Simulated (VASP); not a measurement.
# BeTe (R3m) in VASP: notebook

One crystal, BeTe, is run at these levels: PBEsol; tasks: single point.

Everything below comes from runs of VASP 6.6.1. Logs are shortened: lines on timing, memory, paths and dates and some standing lists are left out, and cuts for length are marked.

## Step 1: Starting point

Symmetry: R3m, No. 160, trigonal system. Conventional cell: a = 3.846 Å, b = 3.846 Å, c = 9.833 Å, α = 90.00°, β = 90.00°, γ = 120.00°. Be (site symmetry 3m) is surrounded by 4 Te at 2.38 to 2.42 Å. Around Te (site symmetry 3m) lie 4 Be at 2.38 to 2.42 Å.

## Step 2: Single point, PBEsol

Input file INCAR:

```
ALGO     = Fast           # electronic algorithm
EDIFF    = 1E-6           # SCF threshold, eV
ENCUT    = 520            # plane-wave cutoff, eV
GGA      = PS             # functional
ISIF     = 2              # what is computed and relaxed
ISMEAR   = 0              # smearing method
ISYM     = 0            
LASPH    = T              # aspherical terms in the spheres
LCHARG   = F              # write CHGCAR
LREAL    = F              # projectors in reciprocal space
LWAVE    = F              # write WAVECAR
NBANDS   = 11             # bands
NELM     = 100            # most SCF steps
PREC     = Accurate       # precision mode
SIGMA    = 0.02           # smearing width, eV
```

Input file KPOINTS:

```
k-points
0
Gamma
  9 9 8
```

Input file POSCAR:

```
BeTe
1.0
    3.8455650103      0.0000000037      0.0002222206
   -1.9227825019      3.3303569927     -0.0002222206
    1.9229764513     -1.1102309718      3.2779316655
Be Te
1 1
Direct
   -0.0019627146      0.0019627146      0.0058700994
    0.7519627146      0.2480372854      0.7441299006
```

Potentials or basis: VASP PAW PBE potentials, release 64 (Be, Te).

The run is started by

```sh
$ cat potpaw_PBE.64/Be/POTCAR potpaw_PBE.64/Te/POTCAR > POTCAR
$ mpirun -np 1 vasp_std > vasp.out
```

OUTCAR:

```text
EDIFF = 1E-6
   ENCUT = 520
   GGA = PS
   ISIF = 2
   ISMEAR = 0
   ISYM = 0
   LASPH = T
   LREAL = F
   NELM = 100
   PREC = Accurate

 ion  position               nearest neighbor table
   1  0.998  0.002  0.006-   2 2.38   2 2.38   2 2.38   2 2.42
   2  0.752  0.248  0.744-   1 2.38   1 2.38   1 2.38   1 2.42

IMPORTANT INFORMATION: All symmetrisations will be switched off!
NOSYMM: (Re-)initialisation of all symmetry stuff for point group C_1.

----------------------------------------------------------------------------------------

                                     Primitive cell

  volume of cell :      41.9789

  direct lattice vectors                    reciprocal lattice vectors
     3.845565010  0.000000004  0.000222221     0.260045688  0.150130662 -0.101704995
    -1.922782502  3.330356993 -0.000222221    -0.000005877  0.300271503  0.101704995
     1.922976451 -1.110230972  3.277931666    -0.000017630  0.000010178  0.305084213

  length of vectors
     3.845565017  3.845565017  3.959202855     0.317028203  0.317028203  0.305084214

  position of ions in fractional coordinates (direct lattice)
     0.998037285  0.001962715  0.005870099
     0.751962715  0.248037285  0.744129901

  ion indices of the primitive-cell ions
   primitive index   ion index
                 1           1
                 2           2

----------------------------------------------------------------------------------------

 KPOINTS: k-points

Automatic generation of k-mesh.
 Grid dimensions read from file:
 generate k-points for:    9    9    8

 Generating k-lattice:

  Cartesian coordinates                     Fractional coordinates (reciprocal lattice)
     0.028893965  0.016681185 -0.011300555     0.111111111 -0.000000000  0.000000000
    -0.000000653  0.033363500  0.011300555     0.000000000  0.111111111 -0.000000000
    -0.000002204  0.000001272  0.038135527    -0.000000000  0.000000000  0.125000000

  Length of vectors
     0.035225356  0.035225356  0.038135527

  Shift w.r.t. Gamma in fractional coordinates (k-lattice)
     0.000000000  0.000000000  0.000000000

 Subroutine IBZKPT returns following result:
 ===========================================

 Found    325 irreducible k-points:

 Following reciprocal coordinates:
            Coordinates               Weight
  0.000000  0.000000  0.000000      1.000000
  0.111111  0.000000  0.000000      2.000000
  0.000000  0.111111 -0.000000      2.000000
  0.222222  0.000000 -0.000000      2.000000
[... 49 lines left out ...]
   PSTRESS=    0.0 pullay stress
   NELECT =       8.0000    total number of electrons
   NUPDOWN=      -1.0000    fix difference up-down
   EMIN   =  10.00;   EMAX   =-10.00  energy-range for DOS
   EFERMI =   0.00;   METHOD = LEGACY
   ISMEAR =     0;   SIGMA  =   0.02  broadening in eV -4-tet -1-fermi 0-gaus
   EFERMI_NEDOS =   21; number of points for ismear=-14 and -15
   IALGO  =     68    algorithm
   IMIX   =      4    mixing-type and parameters
     AMIX     =   0.40;   BMIX     =  1.00
     AMIX_MAG =   1.60;   BMIX_MAG =  1.00
  volume/ion in A,a.u.               =      20.99       141.64
  Fermi-wavevector in a.u.,A,eV,Ry     =   0.942094  1.780300 12.075740  0.887542
  Thomas-Fermi vector in A             =   2.069670
   LORBIT       =      0    0 simple, 1 ext, 2 COOP (PROOUT), +10 PAW based schemes
   GGA     = PS    functional components
   LHFCALC =     F    Hartree Fock is set to
   AEXX    =    0.0000 exact exchange contribution
   IVDW    =     0    specifies the selected vdW correction
   LEPSILON=     F    determine dielectric tensor
   LRPA    =     F    only Hartree local field effects (RPA)
 non-spin polarized calculation
 RMM-DIIS sequential band-by-band and
 Gauss-broadening in eV      SIGMA  =   0.02
  energy-cutoff  :      520.00
  volume of cell :       41.98
 maximum number of plane-waves:      1144
 NGX is ok and might be reduce to    30
   NGX = 15   NGY = 15   NGZ = 15

 number of electron       8.0000000 magnetization

 Free energy of the ion-electron system (eV)
  ---------------------------------------------------
  ext. energy  EPLUGINS =         0.00000000
  ---------------------------------------------------
  free energy    TOTEN  =        -8.17582573 eV

  energy without entropy =       -8.17582573  energy(sigma->0) =       -8.17582573

 E-fermi :   5.9477     XC(G=0):  -9.4490

 val. band max:        5.8650915727   @ k =   0.0000   0.0000   0.0000
 cond. band min:       7.4140759991   @ k =  -0.4444   0.4444   0.0000
 fundamental gap:      1.5489844264
 Fermi energy:         5.9477010671

 k-point     1 :       0.0000    0.0000    0.0000
  band No.  band energies     occupation
      1      -7.0417      2.00000
      2       5.4308      2.00000
      3       5.8648      2.00000
      4       5.8651      2.00000
      5       8.8395      0.00000
      6       9.4092      0.00000
      7       9.4099      0.00000
      8      10.0630      0.00000
      9      14.0360      0.00000
     10      16.1027      0.00000
     11      16.1047      0.00000
[... 309 lines left out ...]
 k-point    24 :       0.2222    0.2222   -0.0000
  band No.  band energies     occupation
      1      -5.8020      2.00000
      2       1.3740      2.00000
      3       2.7176      2.00000
      4       4.5472      2.00000
      5       9.5140      0.00000
      6      10.6735      0.00000
      7      11.3782      0.00000
      8      12.2068      0.00000
      9      13.6778      0.00000
     10      16.4342      0.00000
     11      18.0938      0.00000

 [... further k-points ...]

------------------------ aborting loop because EDIFF is reached ----------------------------------------

  FORCE on cell =-STRESS in cart. coord.  units (eV):
  Direction    XX          YY          ZZ          XY          YZ          ZX
  --------------------------------------------------------------------------------------
  -------------------------------------------------------------------------------------
  Total        1.3307740      1.3311784      0.0706431      0.0003492     -0.0000580      0.0001012
  in kB       50.7906397     50.8060717      2.6961831      0.0133288     -0.0022133      0.0038618
  external PRESSURE =      34.7642982 kB  Pullay stress =       0.0000000 kB

 VOLUME and BASIS-vectors are now :
 -----------------------------------------------------------------------------
  energy-cutoff  :      520.00
  volume of cell :       41.98
      direct lattice vectors                 reciprocal lattice vectors
     3.845565010  0.000000004  0.000222221     0.260045688  0.150130662 -0.101704995
    -1.922782502  3.330356993 -0.000222221    -0.000005877  0.300271503  0.101704995
     1.922976451 -1.110230972  3.277931666    -0.000017630  0.000010178  0.305084213

 POSITION                                       TOTAL-FORCE (eV/Angst)
 -----------------------------------------------------------------------------------
      3.84553      0.00002      0.01946        -0.000008      0.000004      0.005827
      3.84574     -0.00010      2.43932         0.000008     -0.000004     -0.005827
 -----------------------------------------------------------------------------------
    total drift:                                0.000001     -0.000000      0.000056

  FREE ENERGIE OF THE ION-ELECTRON SYSTEM (eV)
  ---------------------------------------------------
  free  energy   TOTEN  =        -8.1758257300 eV

  energy  without entropy=       -8.1758257300  energy(sigma->0) =       -8.17582573
```

stdout:

```text
POSCAR found type information on POSCAR BeTe
 POSCAR found :  2 types and       2 ions
 scaLAPACK will be used
 -----------------------------------------------------------------------------
|                                                                             |
|                                                                             |
|     You enforced a specific xc type in the INCAR file but a different       |
|     I HOPE YOU KNOW WHAT YOU ARE DOING!                                     |
|                                                                             |
 -----------------------------------------------------------------------------

 LDA part: xc-table for (Slater+PW92), standard interpolation
 POSCAR, INCAR and KPOINTS ok, starting setup
 FFT: planning ... GRIDC
 FFT: planning ... GRID_SOFT
 FFT: planning ... GRID
 WAVECAR not read
 entering main loop
```

Wall time 58 s (1 thread of Intel Xeon 6975P-C (Granite Rapids), shared host); peak memory 0.29 GiB.

What came out:

* Free energy: -8.1758 eV
* Pressure: 3.5 GPa
* Largest force: 0.006 eV/Å
* Band gap on the k mesh: 1.55 eV, indirect (least direct gap 2.97 eV)

Forces in eV/Å, atoms in the order of the input:
```
Be   0.000  0.000  0.006
Te   0.000  0.000 -0.006
```

Levels at points of the mesh, in eV from the valence-band top:
```tsv
k point	band 1	band 2	band 3	band 4	band 5	band 6	band 7	band 8	band 9
(0.00, 0.00, 0.00)	-12.91	-0.43	0.00	0.00	2.97	3.54	3.54	4.20	8.17
(0.00, 0.00, 0.50)	-11.56	-6.17	-1.14	-1.14	3.43	4.57	4.57	7.71	10.78
```

Caveat: the PAW data sets were made with another functional, which shifts forces and pressure a little; spin-orbit coupling is left out, which moves the levels of the heavy elements; an odd mesh through Γ misses points on the zone boundary, where band edges often lie.

## Step 3: Single point, PBEsol

This run uses another cell than the first one, of 21.49 Å³/atom, 1.024 times its volume.

Input file INCAR:

```
PREC = Accurate
ENCUT = 520
EDIFF = 1E-6
ISMEAR = 0
SIGMA = 0.02
LREAL = False
LASPH = True
NELM = 100
ALGO = Fast
ISIF = 2
LWAVE = False
LCHARG = False
GGA = PS
NBANDS = 11
ISYM = 0
```

Input file KPOINTS:

```
Automatic mesh
0
Gamma
  9 9 8
```

Input file POSCAR:

```
BeTe
1.0
    3.8455650167      0.0000000000      0.0000000000
   -1.9227825083      3.3303569964      0.0000000000
    1.9227825083     -1.1101189988      3.3562893959
Be Te
1 1
Direct
    0.0000000000      0.0000000000      0.0000000000
    0.7500000000      0.2500000000      0.7500000000
```

Potentials or basis: VASP PAW PBE potentials, release 64 (Be, Te).

The run is started by

```sh
$ cat potpaw_PBE.64/Be/POTCAR potpaw_PBE.64/Te/POTCAR > POTCAR
$ mpirun -np 1 vasp_std > vasp.out
```

It took 60 s on 1 thread of Intel Xeon 6975P-C (Granite Rapids), shared host; peak memory 0.29 GiB.

The run converged. Its results:

- Free energy: -8.1576 eV
- Pressure: 2.2 GPa
- Largest force: 0.339 eV/Å
- Band gap on the k mesh: 1.63 eV, indirect (least direct gap 2.62 eV)

Forces in eV/Å, atoms in the order of the input:
```
Be   0.000  0.000  0.339
Te   0.000  0.000 -0.339
```

Stress tensor (GPa, compression positive):
```
 5.06  0.00  0.00
 0.00  5.06  0.00
 0.00  0.00 -3.47
```

Levels at points of the mesh, in eV from the valence-band top:
| k point | band 1 | band 2 | band 3 | band 4 | band 5 | band 6 | band 7 | band 8 |
| --- | --- | --- | --- | --- | --- | --- | --- | --- |
| (0.00, 0.00, 0.00) | -12.72 | -0.36 | 0.00 | 0.00 | 2.62 | 3.74 | 3.74 | 4.24 |
| (0.00, 0.00, 0.50) | -11.52 | -5.91 | -0.98 | -0.98 | 3.56 | 4.64 | 4.64 | 7.80 |

Caveat: the PAW data sets were made with another functional, which shifts forces and pressure a little; spin-orbit coupling is left out, which moves the levels of the heavy elements; an odd mesh through Γ misses points on the zone boundary, where band edges often lie.
